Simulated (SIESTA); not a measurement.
# SiO2 in SIESTA: the effect of basis

Crystal: SiO2.

```xyz
9
Lattice="4.9150 0.0000 0.0000 -2.4575 4.2565 0.0000 0.0000 0.0000 5.4313" Properties=species:S:1:pos:R:3 pbc="T T T"
Si    2.3047    0.0000    1.8104
Si   -1.1523    1.9959    3.6209
Si    1.3051    2.2606    0.0000
O     2.7648    2.4969    4.7892
O     3.2374    0.6137    2.9788
O     1.3702    1.1459    1.1683
O    -1.0873    3.1105    2.4525
O     0.7800    3.6428    0.6421
O     0.3073    1.7596    4.2630
```

The cell comes from a database or a generator and needn't be the stable form of this composition.

Alike in all runs:

| Item | Value |
| --- | --- |
| Program | SIESTA 5.4.2 |
| Task | band structure |
| Functional | PBE |
| Potentials or basis | PseudoDojo 0.4 standard (PBE files) |
| Grid cutoff | 800 Ry |
| Energy shift | 0.003 Ry |
| k mesh | 6 × 6 × 5 |
| Occupations | fermi-dirac, width 0.05 eV |
| Spin | no spin polarisation |

| basis | gap on the mesh (eV) | pressure (GPa) | largest force (eV/Å) |
| --- | --- | --- | --- |
| SZ | 5.59 | 31.0 | 1.44 |
| SZP | 6.94 | 15.5 | 1.12 |
| DZ | 5.53 | 23.1 | 1.16 |
| DZP | ? | ? | ? |
| DZDP | 6.02 | 7.0 | 0.51 |
| TZP | 6.07 | 7.0 | 0.57 |
| TZDP | 6.06 | 7.4 | 0.48 |

What does the run with basis DZP give?

gap on the mesh 6.03 eV; pressure 7.7 GPa; largest force 0.66 eV/Å.

Caveats: the basis of atomic orbitals isn't converged, which shifts pressures, moduli and gaps; forces of over 1 eV/Å show positions far from the minimum, so gaps and moduli don't describe the material at rest (some runs); the basis has no polarisation orbitals (some runs); the pressure on the cell as given is tens of GPa (some runs).

Run times: 7 timed runs behind this (PBE band structure; inputs of 9 atoms) took 36 s to 4.5 min of wall time each (median 2.4 min), on one thread of AMD EPYC 7R43 (Zen 3). Launch command of the longest: `siesta < SiO2.fdf > SiO2.out 2>&1`. The hosts were shared with other jobs.
